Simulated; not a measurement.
**NaHO (R3m), generalised stacking fault**

These are results of DFT PBEsol, scalar-relativistic, plane waves, PAW, not measurements. Cutoff 420 eV, Γ-centred 7×7×3 k-points, Gaussian smearing of 0.05 eV. No spin polarisation. Energies are free energies at this smearing, counted from the undisturbed cell; pressure is positive in compression.

Reference structure (as given, not relaxed at this level; it stands at -2.1 GPa, and it needn't be the usual structure):

```
Na H O
1.0
     1.90565   -1.10023   -2.54051
     0.00000    2.20046   -2.54051
     7.62261    4.40092    2.54051
Na H O
3 3 3
Direct
  0.98129 0.98129 0.92133
  0.64796 0.64796 0.25466
  0.31463 0.31463 0.58799
  0.18226 0.18226 0.12109
  0.84893 0.84893 0.45442
  0.51559 0.51559 0.78775
  0.35217 0.35217 0.07861
  0.01884 0.01884 0.41194
  0.68551 0.68551 0.74527
```

The cut lies on the cell's a–b face, a (1 0 1) plane (indices in the standard cell, whose axes needn't be the Cartesian ones shown) of area 10.55 Å², between layers 1.43 Å apart. Vector c is tilted by f times 1·a − 1·b (length 3.811 Å) with the atoms' Cartesian places fixed: one unrelaxed fault a cell.

| f | γ (mJ/m²) | shear traction, the slope of γ along the slip (GPa) | gap on the mesh (eV) |
| --- | --- | --- | --- |
| 0.0000 | 0 | 0.0 | 3.20 |
| 0.1000 | ? | 7.1 | ? |
| 0.2000 | 667 | 23.8 | 3.13 |
| 0.3000 | 2033 | 47.4 | 3.01 |
| 0.4000 | 3982 | 47.4 | 2.91 |
| 0.5000 | 5003 | 0.0 | 2.87 |

By symmetry 0.6000 repeats 0.4000, 0.8000 repeats 0.2000, 0.7000 repeats 0.3000, 0.9000 repeats 0.1000 in energy; the slope of the energy along the path changes sign there.

(1) Give the withheld values.

Results:

(1) γ (mJ/m²) at f = 0.1000: 118; gap on the mesh (eV) at f = 0.1000: 3.18.

Timing: 6 of the runs behind this (PBEsol single point; inputs of 9 atoms) took 10 to 20 s of wall time each (median 18 s), on 2 threads (processor not recorded). The program was a development build.
